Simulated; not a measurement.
# TiPd (Pm-3m): further runs

The runs below take TiPd through single point, with PBE.

Program: an electronic-structure code. These are calculated values, not measurements. Logs are shortened: lines on timing, memory, paths and dates and some standing lists are left out, and cuts for length are marked.

### Step 1. The crystal as given

It takes space group Pm-3m (No. 221, cubic). Conventional cell: a = 3.180 Å, b = 3.180 Å, c = 3.180 Å, α = 90.00°, β = 90.00°, γ = 90.00°. Around Pd (site symmetry m-3m) lie 8 Ti at 2.75 Å. Ti (site symmetry m-3m) is surrounded by 8 Pd at 2.75 Å.

### Step 2. Single point, PBE

input.yaml

```yaml
crystal:
  lattice:
    - [3.18, 0.0, 0.0]
    - [0.0, 3.18, 0.0]
    - [0.0, 0.0, 3.18]
  atoms:
    - { symbol: Pd, position: [0.0, 0.0, 0.0] }
    - { symbol: Ti, position: [0.5, 0.5, 0.5] }
hamiltonian:
  xc: pbe
  pseudopotentials: { kind: paw }
kpoints:
  mp_grid: { grid: [8, 8, 8] }
scf:
  occupations: { method: gaussian, width: 0.013 }
output:
  forces: true
  stress: true
  eigenvalues: true
```

Potentials or basis: built-in PAW.

Run with:

```sh
$ dft run input.yaml --threads 2 --pin off --max-ram 5632MiB --backend cpu --events-out ev --progress --plain --runs-dir out
```

Output:

```text
Warning: RAYON_NUM_THREADS=2 ignored (pool sized by the plan → 2); use --threads N
Engine: dft, aarch64-unknown-linux-gnu
Pseudopotentials: kind: paw
Pseudopotential: Pd, paw, valence charge 18, recommended cutoff 420 eV (normal), Pd.paw
Pseudopotential: Ti, paw, valence charge 12, recommended cutoff 420 eV (normal), Ti.paw
Functional definition: PBE
  parameter kappa = 0.804
  parameter beta = 0.06672455060314922
  exchange = pbe_x(kappa = kappa, mu = beta*pi^2/3)
  correlation = pbe_c(beta = beta)
Crystal: 2 atoms, lattice volume = 32.157 Å³
Basis set: ecut = 420 eV, 619 PW (Γ), exchange–correlation on 48×48×48 points (8 copies of the dense FFT grid, shifted against one another)
Bands: 19, of which v1, the nominal top of the filled ones, is band 15 counted from 1 (14 counted from 0)
Symmetry: 48 space group operations
Space group: Pm-3m (ITA 221), of the structure as read, at distance tolerance 3.2e-5 Å
k-points: 35 of 512
Non-local potential: Pd, projectors of the file, l = 0: 2, l = 1: 2, l = 2: 2, l = 3: 1
Non-local potential: Ti, projectors of the file, l = 0: 3, l = 1: 2, l = 2: 3, l = 3: 1
PAW form: soft (Blöchl's): semilocal exchange-correlation on the pseudo side does not see the compensation charge
PAW one-centre angular grid: Pd, 590 points (default); XC on 64 Gauss nodes
PAW one-centre angular grid: Ti, 590 points (default); XC on 64 Gauss nodes
Initial density: superposition of atomic densities (neutral atoms: chi_scale 0, normalization atom), corrected by the library's trained network
Initial wavefunctions: pseudopotential atomic-orbital guess
Functional: x = pbe(κ = 0.804, μ = 0.2195149727645171), c = pbe(β = 0.06672455060314922)
SCF iter   1: F=—  HF=-9473.437161 eV  |F-HF|=—  |Δ(HF+E_count)|=         —  Δρ=3.06e-3  dr2=2.98e-3  ethr=1.77e-3  ⟨swp⟩=5.9  Hψ=2769  notcnv=0
preconditioner: auto → none  [metal: Δε(μ)=0.012 eV  Ē_g=4.523 eV  σ=0.013 eV  W_gap=0.49  n_scr=6 (ndim 8)  ℏωp=24.5 eV  f_vac=0.000  D(μ)=7.36/eV (n_scr^D=146)  sad-step TF]
SCF iter   2: F=—  HF=-9473.437829 eV  |F-HF|=—  |Δ(HF+E_count)|=   6.68e-4  Δρ=2.15e-3  dr2=1.91e-3  ethr=9.94e-6  ⟨swp⟩=2.0  Hψ=1182  notcnv=0  defer=10
SCF iter   3: F=—  HF=-9473.437711 eV  |F-HF|=—  |Δ(HF+E_count)|=   1.18e-4  Δρ=7.48e-4  dr2=1.43e-4  ethr=6.37e-6  ⟨swp⟩=2.0  Hψ=861  notcnv=0  defer=10
SCF iter   4: F=—  HF=-9473.437672 eV  |F-HF|=—  |Δ(HF+E_count)|=   3.89e-5  Δρ=1.33e-4  dr2=4.35e-6  ethr=4.76e-7  ⟨swp⟩=2.7  Hψ=1119  notcnv=0  defer=10
SCF iter   5: F=—  HF=-9473.437672 eV  |F-HF|=—  |Δ(HF+E_count)|=   1.18e-7  Δρ=3.01e-5  dr2=2.57e-7  ethr=1.45e-8  ⟨swp⟩=2.2  Hψ=957  notcnv=0  defer=10
SCF iter   6: F=-9473.437672 eV  HF=-9473.437672 eV  |F-HF|=2.07e-10  |Δ(HF+E_count)|=   8.06e-8  Δρ=5.11e-6  dr2=5.93e-9  ethr=3.33e-10  ⟨swp⟩=5.1  Hψ=2467  notcnv=0
SCF 1 converged in 6 iterations: F = -9473.437672 eV  dr2 = 5.93e-9
SCF converged after 6 iterations
Free energy (F): -9473.437672 eV
Harris-Foulkes:  -9473.437672 eV  (|F-HF|=2.07e-10)
Internal energy: -9473.437031 eV  (E = F + TS)
E sigma→0 (E₀):  -9473.437352 eV
Entropy (-TS):   -0.000641 eV (-0.320 meV/atom)
Fermi energy:    16.883235 eV
--- Per-component energies (eV) ---
  E_band       = -329.918247
  E_kinetic    = 785.166013
  E_local      = -2749.507259  (includes V_loc(G=0)·N_el)
  E_nonlocal   = 222.517660
  E_hartree    = 1122.631312
  E_xc         = -266.946737
  E_vxc        = -334.620266  (∫ρ·V_xc dr)
  E_paw        = -4796.542887  (= ΣΔE_a)
  E_vpaw       = -498.736688  (= ΣTr[D̂ρ^β])
  E_aug_tail   = 0.000351  (compensation charges beyond the density's cutoff)
  E_ewald      = -3790.755485
  E_smearing   = -0.000641  (= −TS)
  E_closure    = -0.000000  (closes the sum)
  Σ components = -9473.437672   (vs F -9473.437672, Δ=0.00e0)
--- Forces (eV/Å), atoms counted from 1 ---
  atom   1  Pd    -0.00000000     0.00000000     0.00000000
  atom   2  Ti     0.00000000     0.00000000     0.00000000
  max |Σ_I F_I| component: 6.31e-30 eV/Å
--- Stress (GPa, compression-positive) ---
       -0.408792       0.000000       0.000000
       -0.000000      -0.408792       0.000000
        0.000000       0.000000      -0.408792
  P = ⅓ Tr σ = -0.4088 GPa (-4.088 kbar)
--- Band table (eV; the first three rows and the last of 35) ---
  k-point 0: bands = ["-68.1494", "-40.6026", "-33.8451", "-33.8451", "-33.8451", "-16.7609", "-16.7609", "-16.7609", "9.6632", "11.8652", "11.8652", "13.9486", "13.9486", "13.9486", "17.3803", "17.3803", "19.0275", "19.0275", "19.0275"]
  k-point 1: bands = ["-68.1490", "-40.6010", "-33.8507", "-33.8445", "-33.8445", "-16.7846", "-16.7598", "-16.7598", "9.9427", "11.9680", "12.0244", "13.9017", "13.9017", "13.9999", "17.2174", "17.4355", "18.6821", "18.6821", "18.9453"]
  k-point 2: bands = ["-68.1482", "-40.5970", "-33.8644", "-33.8430", "-33.8430", "-16.8413", "-16.7571", "-16.7571", "10.7140", "12.2447", "12.4456", "13.7925", "13.7925", "14.1307", "16.7958", "17.4712", "18.0171", "18.0171", "18.7406"]
  k-point 34: bands = ["-68.1425", "-40.5625", "-33.8798", "-33.8798", "-33.8798", "-16.8867", "-16.8867", "-16.8867", "12.6069", "12.6069", "12.6069", "15.0666", "15.0666", "15.2704", "15.2704", "15.2704", "19.2319", "19.2319", "23.7114"]
```

Wall time 0.79 s (2 threads of Arm Neoverse V1, shared host); peak memory 0.3 GiB.

Results:

```yaml
Free_energy: -9473.4377 eV
Pressure: -0.4 GPa
Band_gap_on_the_k_mesh: none (metal or under the smearing width)
```

### Step 3. Single point, PBE

input.yaml, as its differences from that of step 2:

```diff
@@ -14,3 +14,3 @@
 scf:
-  occupations: { method: gaussian, width: 0.013 }
+  occupations: { method: gaussian, width: 0.014 }
 output:
```

Potentials or basis: built-in PAW.

Run with:

```sh
$ dft run input.yaml --threads 2 --pin off --max-ram 5632MiB --backend cpu --events-out ev --progress --plain --runs-dir out
```

Wall time 0.78 s (2 threads of Arm Neoverse V1, shared host); peak memory 0.3 GiB.

Results (log left out):

```yaml
Free_energy: -9473.4377 eV
Pressure: -0.4 GPa
Band_gap_on_the_k_mesh: none (metal or under the smearing width)
```

Levels at points of the mesh, in eV from the Fermi level:
| k point | band 13 | band 14 | band 15 | band 16 | band 17 | band 18 |
| --- | --- | --- | --- | --- | --- | --- |
| (0.00, 0.00, 0.00) | -2.93 | -2.93 | 0.50 | 0.50 | 2.14 | 2.14 |
| (0.00, 0.00, -0.50) | -3.24 | -2.55 | -0.79 | -0.49 | 0.41 | 0.41 |
| (0.00, -0.50, -0.50) | -1.86 | -0.66 | 0.55 | 0.55 | 0.92 | 2.18 |
| (-0.50, -0.50, -0.50) | -1.82 | -1.61 | -1.61 | -1.61 | 2.35 | 2.35 |

### Step 4. Single point, PBE

input.yaml, as its differences from that of step 3:

```diff
@@ -14,3 +14,3 @@
 scf:
-  occupations: { method: gaussian, width: 0.014 }
+  occupations: { method: gaussian, width: 0.015 }
 output:
```

Potentials or basis: built-in PAW.

Run with:

```sh
$ dft run input.yaml --threads 2 --pin off --max-ram 5632MiB --backend cpu --events-out ev --progress --plain --runs-dir out
```

Output:

```text
Warning: RAYON_NUM_THREADS=2 ignored (pool sized by the plan → 2); use --threads N
[... 9 set-up lines as earlier in the session ...]
Crystal: 2 atoms, lattice volume = 32.157 Å³
Basis set: ecut = 420 eV, 619 PW (Γ), exchange–correlation on 48×48×48 points (8 copies of the dense FFT grid, shifted against one another)
Bands: 19, of which v1, the nominal top of the filled ones, is band 15 counted from 1 (14 counted from 0)
[... 2 set-up lines as earlier in the session ...]
k-points: 35 of 512
[... 8 set-up lines as earlier in the session ...]
SCF iter   1: F=—  HF=-9473.437262 eV  |F-HF|=—  |Δ(HF+E_count)|=         —  Δρ=3.06e-3  dr2=2.96e-3  ethr=1.77e-3  ⟨swp⟩=5.9  Hψ=2769  notcnv=0
[... 9 lines left out ...]
Free energy (F): -9473.437776 eV
Harris-Foulkes:  -9473.437776 eV  (|F-HF|=4.73e-10)
Internal energy: -9473.436953 eV  (E = F + TS)
E sigma→0 (E₀):  -9473.437365 eV
Entropy (-TS):   -0.000823 eV (-0.412 meV/atom)
Fermi energy:    16.883661 eV
--- Per-component energies (eV) ---
  E_band       = -329.918890
  E_kinetic    = 785.164712
  E_local      = -2749.506037  (includes V_loc(G=0)·N_el)
  E_nonlocal   = 222.518232
  E_hartree    = 1122.630268
  E_xc         = -266.946166
  E_vxc        = -334.619532  (∫ρ·V_xc dr)
  E_paw        = -4796.542828  (= ΣΔE_a)
  E_vpaw       = -498.736052  (= ΣTr[D̂ρ^β])
  E_aug_tail   = 0.000351  (compensation charges beyond the density's cutoff)
  E_ewald      = -3790.755485
  E_smearing   = -0.000823  (= −TS)
  E_closure    = -0.000000  (closes the sum)
  Σ components = -9473.437776   (vs F -9473.437776, Δ=0.00e0)
--- Forces (eV/Å), atoms counted from 1 ---
  atom   1  Pd    -0.00000000     0.00000000     0.00000000
  atom   2  Ti     0.00000000     0.00000000    -0.00000000
  max |Σ_I F_I| component: 1.63e-29 eV/Å
--- Stress (GPa, compression-positive) ---
       -0.410436       0.000000       0.000000
        0.000000      -0.410436       0.000000
        0.000000       0.000000      -0.410436
  P = ⅓ Tr σ = -0.4104 GPa (-4.104 kbar)
--- Band table (eV; the first three rows and the last of 35) ---
  k-point 0: bands = ["-68.1495", "-40.6025", "-33.8452", "-33.8452", "-33.8452", "-16.7608", "-16.7608", "-16.7608", "9.6632", "11.8651", "11.8651", "13.9486", "13.9486", "13.9486", "17.3804", "17.3804", "19.0276", "19.0276", "19.0276"]
  k-point 1: bands = ["-68.1491", "-40.6009", "-33.8508", "-33.8446", "-33.8446", "-16.7845", "-16.7597", "-16.7597", "9.9427", "11.9680", "12.0243", "13.9016", "13.9016", "13.9999", "17.2175", "17.4355", "18.6822", "18.6822", "18.9454"]
  k-point 2: bands = ["-68.1483", "-40.5969", "-33.8645", "-33.8431", "-33.8431", "-16.8412", "-16.7570", "-16.7570", "10.7140", "12.2446", "12.4456", "13.7924", "13.7924", "14.1306", "16.7958", "17.4713", "18.0172", "18.0172", "18.7407"]
  k-point 34: bands = ["-68.1426", "-40.5624", "-33.8799", "-33.8799", "-33.8799", "-16.8866", "-16.8866", "-16.8866", "12.6068", "12.6068", "12.6068", "15.0665", "15.0665", "15.2705", "15.2705", "15.2705", "19.2320", "19.2320", "23.7114"]
```

Wall time 0.77 s (2 threads of Arm Neoverse V1, shared host); peak memory 0.3 GiB.

Results:

| Property | Result |
| --- | --- |
| Free energy | -9473.4378 eV |
| Pressure | -0.4 GPa |
| Band gap on the k mesh | none (metal or under the smearing width) |

Levels at points of the mesh, in eV from the Fermi level:
| k point | band 11 | band 12 | band 13 | band 14 | band 15 | band 16 | band 17 | band 18 | band 19 |
| --- | --- | --- | --- | --- | --- | --- | --- | --- | --- |
| (0.00, 0.00, 0.00) | -5.02 | -2.94 | -2.94 | -2.94 | 0.50 | 0.50 | 2.14 | 2.14 | 2.14 |
| (0.00, 0.00, -0.50) | -3.40 | -3.24 | -3.24 | -2.55 | -0.79 | -0.49 | 0.41 | 0.41 | 1.55 |
| (0.00, -0.50, -0.50) | -3.86 | -3.86 | -1.86 | -0.66 | 0.55 | 0.55 | 0.92 | 2.18 | 2.18 |
| (-0.50, -0.50, -0.50) | -4.28 | -1.82 | -1.82 | -1.61 | -1.61 | -1.61 | 2.35 | 2.35 | 6.83 |

### Step 5. Single point, PBE

input.yaml, as its differences from that of step 4:

```diff
@@ -14,3 +14,3 @@
 scf:
-  occupations: { method: gaussian, width: 0.015 }
+  occupations: { method: gaussian, width: 0.016 }
 output:
```

Run with:

```sh
$ dft run input.yaml --threads 2 --pin off --max-ram 5632MiB --backend cpu --events-out ev --progress --plain --runs-dir out
```

Wall time 0.78 s (2 threads of Arm Neoverse V1, shared host); peak memory 0.3 GiB.

It converged, with:

- Free energy: -9473.4378 eV
- Pressure: -0.4 GPa
- Band gap on the k mesh: none (metal or under the smearing width)

Levels at points of the mesh, in eV from the Fermi level:
| k point | band 11 | band 12 | band 13 | band 14 | band 15 | band 16 | band 17 | band 18 | band 19 |
| --- | --- | --- | --- | --- | --- | --- | --- | --- | --- |
| (0.00, 0.00, 0.00) | -5.02 | -2.94 | -2.94 | -2.94 | 0.50 | 0.50 | 2.14 | 2.14 | 2.14 |
| (0.00, 0.00, -0.50) | -3.40 | -3.24 | -3.24 | -2.55 | -0.79 | -0.49 | 0.41 | 0.41 | 1.55 |
| (0.00, -0.50, -0.50) | -3.86 | -3.86 | -1.86 | -0.66 | 0.55 | 0.55 | 0.92 | 2.18 | 2.18 |
| (-0.50, -0.50, -0.50) | -4.28 | -1.82 | -1.82 | -1.61 | -1.61 | -1.61 | 2.35 | 2.35 | 6.83 |

### Step 6. Overview

| smearing | gap on the mesh (eV) | pressure (GPa) |
| --- | --- | --- |
| gaussian 0.013 eV | none | -0.4 |
| gaussian 0.014 eV | none | -0.4 |
| gaussian 0.015 eV | none | -0.4 |
| gaussian 0.016 eV | none | -0.4 |

Alike in all rows: task single point; level PBE; potentials or basis built-in PAW; no spin polarisation; cell as given; k mesh 8 × 8 × 8; cutoff (eV) 420.

Every run on the cell as given and a fine mesh finds a metal.

Absolute energies hang on the potentials; compare differences alone.
